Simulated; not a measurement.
# Ti2AlC: moving C off its site

Ti2AlC, P6_3/mmc, a = 3.055 Å, c = 13.718 Å (as given, not relaxed at this level: 0.0 GPa, forces to 0.02 eV/Å). The structure is a Materials Project entry; whether it is the stable form wasn't checked. The program: r2SCAN, PAW, 500 eV, Γ-centred 12×12×4 mesh on 8 atoms, Gaussian smearing 0.15 eV; no spin polarisation.

```
Ti Al C
1.0
     3.05474    0.00000    0.00000
    -1.52737    2.64548    0.00000
     0.00000    0.00000   13.71823
Ti Al C
4 2 2
Direct
  0.33333 0.66667 0.08346
  0.66667 0.33333 0.58346
  0.66667 0.33333 0.91654
  0.33333 0.66667 0.41654
  0.33333 0.66667 0.75000
  0.66667 0.33333 0.25000
  0.00000 0.00000 0.00000
  0.00000 0.00000 0.50000
```

Atom 7 (C) moves by x along the unit vector (-0.500, -0.866, 0.000), with its periodic images; all else is held. y is the free energy of the cell over the start, F the force along the path summed over the moved atoms. Symmetry makes y even in x.

```tsv
x (Å)	y (meV)	F (eV/Å)
-0.600	2926.0	9.30
-0.300	748.5	4.97
0.000	0.0	0.00
0.150	?	?
0.375	1167.1	-6.19
0.450	1674.8	-7.34
0.525	2264.0	-8.35
```

Question: Fit y = c2 x² + c4 x⁴ to the energies of the other rows, give the force constant, and predict energy and force of the missing row.

Answer: Least squares on the rows shown. y = 8426.5 x² − 814.04 x⁴. The force constant is 2 c2 = 16.9 eV/Å² (for all images moving together, not for a lone atom). The force −dy/dx at the missing row is -2.52 eV/Å (computed -2.50). At x = 0.150 the fit asked for gives 189.2 meV. The run gave 187.6 meV, so the fit is 1.6 meV too high, within the rms miss on the fitted rows (2.5 meV).

Run times: 7 of the runs behind this (r2SCAN single point; inputs of 8 atoms) needed 18 to 73 s of wall time each (median 61 s), on 2 threads of AMD EPYC 7R43 (Zen 3) or Arm Neoverse V2. Launch command: `dft run input.yaml --threads 2 --pin off --max-ram 5120MiB --backend cpu --events-out ev --progress --plain --runs-dir out`. The hosts were shared, so the times are rough. The program was a development build.
